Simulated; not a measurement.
Runs of the program on CuAu. The structure is tetragonal, space group P4/mmm (No. 123). Conventional cell: a = 2.811 Å, b = 2.811 Å, c = 3.685 Å, α = 90.00°, β = 90.00°, γ = 90.00°. Around Au (site symmetry 4/mmm) lie 8 Cu at 2.71 Å and 4 Au at 2.81 Å. Cu (site symmetry 4/mmm) has 8 Au at 2.71 Å and 4 Cu at 2.81 Å as nearest neighbours.

```tsv
level	cutoff (eV)	pressure (GPa)
LDA	272	-9.2
r2SCAN	271	(a)
PBE	271	4.5
PBEsol	271	-4.0
```

Alike in all rows: task band structure; potentials or basis all-electron LAPW, scalar-relativistic; no spin polarisation; cell as given; k mesh 9 × 9 × 7; smearing fermi-dirac 0.05 eV; basis error allowed 0.001 eV/atom.

Question: Estimate the missing entries.

Answer: (a) -0.4.

Cost: 4 timed runs behind this (inputs of 2 atoms) needed 35 to 42 s of wall time each, on one thread of Arm Neoverse V1. The hosts were shared, so the times are rough. The program was a development build.
